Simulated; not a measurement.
**TaC under changes of volume**

One of the cells (10.985 Å³/atom); the others are scaled copies at fixed shape and fractional positions:

```
CELL_PARAMETERS angstrom
0.00000 2.22300 2.22300
2.22300 0.00000 2.22300
2.22300 2.22300 0.00000
ATOMIC_POSITIONS crystal
Ta 0.00000 0.00000 0.00000
C 0.50000 0.50000 0.50000
```

```yaml
Program: an electronic-structure code
Functional: revPBE
Potentials_or_basis: built-in PAW
Cutoff: "420 eV (not typed: the program's choice for these potentials)"
k_mesh: 10 × 10 × 10
Occupations: fermi-dirac, width 0.05 eV
Spin: no spin polarisation
```

```csv
volume (Å³/atom),energy over the lowest point (meV/atom),pressure (GPa)
10.326,97.54,34.8
10.546,56.30,25.6
10.766,27.07,17.3
10.985,?,?
11.205,0.00,3.0
11.425,0.21,-3.1
11.645,8.39,-8.7
```

Task: What does the run at 10.985 Å³/atom give?

Result: Energy over the lowest point 8.65 meV/atom; pressure 9.8 GPa.

Worked out: A Birch-Murnaghan fit of order 3 (a polynomial in V^(-2/3)) to the other rows has its minimum at 11.31 Å³/atom with B0 = V·E''(V) = 316 GPa and B' = 4.1. It gives 8.69 meV/atom at 10.985 Å³/atom, against the run's 8.65, and -dE/dV = 9.8 GPa, against 9.8.

Energies are extrapolated to zero smearing.

Caveats: the PAW data sets come from PBE, with cores solved anew for the run's functional, which leaves a small shift of forces and pressure.

Run times: 7 timed runs behind this (revPBE single point; inputs of 2 atoms) took 0.6 to 0.76 s of wall time each (median 0.6 s), on 2 threads of Arm Neoverse V2. Launch command: `dft run input.yaml --threads 2 --pin off --max-ram 5120MiB --backend cpu --events-out ev --progress --plain --runs-dir out`. The hosts were shared, so the times are rough. The program was a development build.
